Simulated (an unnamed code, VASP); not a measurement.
**MgSe: VASP beside the unnamed code**

```
Se Mg
1.0
     0.00000    2.72550    2.72550
     2.72550    0.00000    2.72550
     2.72550    2.72550    0.00000
Se Mg
1 1
Cartesian
  2.7255 2.7255 2.7255
  0.0000 0.0000 0.0000
```

Alike in both runs: task band structure; functional PBE0; k mesh 4 × 4 × 4; occupations fermi-dirac, width 0.05 eV; no spin polarisation.

|  | VASP | unnamed code |
| --- | --- | --- |
| version | VASP 6.6.1 | unnamed code |
| potentials or method | VASP PAW PBE potentials, release 64 (Se, Mg) | unnamed-code PAW |
| plane-wave cutoff (eV) | 520 | 420 |
| valence electrons in the cell | 8 | 26 |

|  | VASP | unnamed code | unnamed code less VASP |
| --- | --- | --- | --- |
| gap on the k mesh at the Fermi level (eV) | 3.37 | 3.39 | +0.021 |
| least direct gap on the mesh (eV) | 4.32 | 4.32 | +0.006 |
| gap along the band path (eV) | 3.37 | 3.39 | +0.021 |
| pressure (GPa) | 0.6 | 1.0 | +0.40 |

With one functional, cell and mesh, what is left measures potentials, basis and numerics. The two sets of potentials don't hold the same shells in valence.

Caveats: the k mesh is coarse (spacing up to 0.50 Å⁻¹), so the values aren't converged, least of all with exact exchange; the PAW data sets were made with another functional, which shifts forces and pressure a little (VASP); the PAW data sets come from PBE, with cores solved anew for the run's functional, which leaves a small shift of forces and pressure (unnamed code); the thresholds are loose for stress (unnamed code).

Run times:

- unnamed code: 27 s of wall time on 1 NVIDIA H100 GPU, with 2 threads of an AMD EPYC 7R13 (Zen 3).

Each run was timed once on a host shared with other jobs, which can slow it. A time includes anything else that the run computed. The unnamed code was a development build.
